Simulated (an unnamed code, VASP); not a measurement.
SiRu in VASP and in the unnamed code

```
CELL_PARAMETERS angstrom
2.91612 0.00000 0.00000
0.00000 2.91612 0.00000
0.00000 0.00000 2.91612
ATOMIC_POSITIONS crystal
Si 0.50000 0.50000 0.50000
Ru 0.00000 0.00000 0.00000
```

The cell comes from a database or a generator and needn't be the stable form of this composition.

Alike in both runs: task relaxation of cell and atoms; functional PBE; k mesh 14 × 14 × 14; occupations gaussian, width 0.1 eV; no spin polarisation.

|  | VASP | unnamed code |
| --- | --- | --- |
| version | VASP 6.6.1 | unnamed code |
| potentials or method | VASP PAW PBE potentials, release 64 (Si, Ru_pv) | scalar-relativistic, plane waves, PAW |
| plane-wave cutoff (eV) | 600 | 420 |
| valence electrons in the cell | 18 | 20 |

|  | VASP | unnamed code | unnamed code less VASP |
| --- | --- | --- | --- |
| gap on the k mesh at the Fermi level, each at its own relaxed structure (eV) | none | none | - |
| relaxed volume (Å³/atom) | 12.65 | 12.65 | 0.000 |
| relaxed cell length with the largest relative difference (Å) | 2.936 | 2.936 | 0.0000 |
| energy change over the relaxation (meV/atom) | -4 | -4 | -0.1 |

A gap of «none» marks a metal or a gap that the smearing closes. The two sets of potentials don't hold the same shells in valence.

Time and hardware:

- unnamed code: 9.6 s of wall time on 1 thread of an Arm Neoverse V1, started by `dft run input.yaml --threads 1 --pin off --max-ram 2048MiB --backend cpu --events-out ev --progress --plain --runs-dir out`.

Each time is that of a single run on a host shared with other jobs, which can slow it. The unnamed code's time covers its whole relaxation, of 4 steps. The unnamed code was a development build.
